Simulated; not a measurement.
## Electric field gradients in KCuSe

```yaml
crystal:
  lattice:
    - [4.18000, 0.00000, 0.00000]
    - [-2.09000, 3.61999, 0.00000]
    - [0.00000, 0.00000, 9.54000]
  atoms:
    - { symbol: K, position: [0.00000, 0.00000, 0.00000] }
    - { symbol: K, position: [0.00000, 0.00000, 0.50000] }
    - { symbol: Cu, position: [0.33333, 0.66667, 0.75000] }
    - { symbol: Cu, position: [0.66667, 0.33333, 0.25000] }
    - { symbol: Se, position: [0.33333, 0.66667, 0.25000] }
    - { symbol: Se, position: [0.66667, 0.33333, 0.75000] }
```

Atom numbers follow the list: K1, K2, Cu3, Cu4, Se5, Se6.

The cell is COD entry 7221372, as deposited and not checked against the literature; nothing was relaxed.

Levels of theory: DFT, PBE, all-electron PAW with datasets made for the crystal, scalar-relativistic; DFT, PBE, PAW with the program's default frozen-core files, scalar-relativistic.

For the crystal-made all-electron datasets (AE datasets): a Γ-centred 8×8×3 k mesh, Fermi–Dirac smearing of 0.03 eV, cutoff 220 eV (chosen by the program for this cell), no spin polarisation. PAW takes a cutoff of 420 eV at this cell. The runs share mesh, smearing and spin set-up.

Vzz is the principal value of largest size of the traceless field-gradient tensor, in 10²¹ V/m², and η = (Vxx − Vyy)/Vzz with |Vzz| ≥ |Vyy| ≥ |Vxx|.

```json
{"site": "K1", "site symmetry": "-3m.", "Vzz (η), AE datasets": "-1.42 (η = 0.00)", "Vzz (η), PAW": "-1.43 (η = 0.00)"}
{"site": "Cu3", "site symmetry": "-6m2", "Vzz (η), AE datasets": "9.74 (η = 0.00)", "Vzz (η), PAW": "9.70 (η = 0.00)"}
{"site": "Se5", "site symmetry": "-6m2", "Vzz (η), AE datasets": "?", "Vzz (η), PAW": "?"}
```

Question: Give the missing entry: row "Se5", column "Vzz (η), PAW".

Answer: -11.14 (η = 0.00).

Question: Fill in "Vzz (η), AE datasets" for the row "Se5".

Answer: -11.26 (η = 0.00).

Question: Taking Q(K-39) = 0.0585 b, what quadrupole coupling constant follows at K1 from AE datasets?

Answer: Cq = eQVzz/h = 24.180 MHz × 0.0585 × (-1.42) = -2.01 MHz.

Cost: of two timed runs behind this (inputs of 6 atoms), the shorter needed 16 s of wall time and the longer 17 s, on 2 threads (processor not recorded). The program was a development build.
